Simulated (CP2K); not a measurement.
Runs of CP2K 2026.2 on SnS. Symmetry: Pnma, No. 62, orthorhombic system. Conventional cell: a = 11.200 Å, b = 3.987 Å, c = 4.334 Å, α = 90.00°, β = 90.00°, γ = 90.00°. Around Sn (site symmetry m) lie 3 S at 2.63 to 2.67 Å. S (site symmetry m) has 3 Sn at 2.63 to 2.67 Å as nearest neighbours. 

```csv
level,potentials or basis,smearing,EPS_DEFAULT,NGRIDS,points a segment of the path (NPOINTS),bands added on the path,CUTOFF of the grids,gap on the mesh (eV),pressure (GPa),largest force (eV/Å)
LDA,"GTH_POTENTIALS Sn GTH-PADE-q4, S GTH-PADE-q6; TZVP-MOLOPT-PBE-GTH basis",fermi-dirac 0.05 eV,1.0E-9,4,8,6,450 Ry,(c),(b),0.10
PBEsol,"POTENTIAL_UZH Sn GTH-PBE-q4, S GTH-PBE-q6; TZVP-MOLOPT-PBE-GTH basis",fermi-dirac 0.05 eV,1.0E-9,4,8,6,450 Ry,0.87,1.9,0.36
TB-mBJ,"POTENTIAL_UZH Sn GTH-PBE-q4, S GTH-PBE-q6; TZVP-MOLOPT-PBE-GTH basis",fermi-dirac 0.0259 eV,1.0E-10,5,6,4,675 Ry,1.12,-,-
r2SCAN,"POTENTIAL_UZH Sn GTH-SCAN-q4, S GTH-SCAN-q6; TZVP-MOLOPT-SCAN-GTH basis",fermi-dirac 0.01 eV,1.0E-9,4,10,4,675 Ry,(a),-1.2,0.26
```

Alike in all rows: task band structure; no spin polarisation; cell as given; k mesh 3 × 7 × 6.

Question: Estimate the missing entries.

Answer: (a) 1.11; (b) -2.2; (c) 0.94.

Caveats: spin-orbit coupling is left out, which moves the levels of the heavy elements; the mesh misses the band edges, which the band path finds closer together; the basis of atomic orbitals isn't converged, which shifts pressures, moduli and gaps; the potentials were made for another functional, which shifts forces and pressure (some runs); this is a model potential without an energy functional, so only levels have meaning (some runs).

A k mesh can miss the band edges, and the runs leave out spin-orbit coupling on Sn.

Runs at the PBE level aren't shown here.

Wall times with 8 atoms in the input: LDA band structure, 27 s; PBEsol band structure, 30 s; r2SCAN band structure, 52 s; TB-mBJ band structure, 1.7 min. They ran on 3 MPI ranks of Intel Xeon Platinum 8488C (Sapphire Rapids). Launch command: `OMP_NUM_THREADS=1 mpirun -n 3 cp2k.psmp -i sns_bands.inp -o sns_bands.out`. The times give a sense of scale, and aren't a controlled comparison. The hosts were shared with other jobs, which can slow a run.
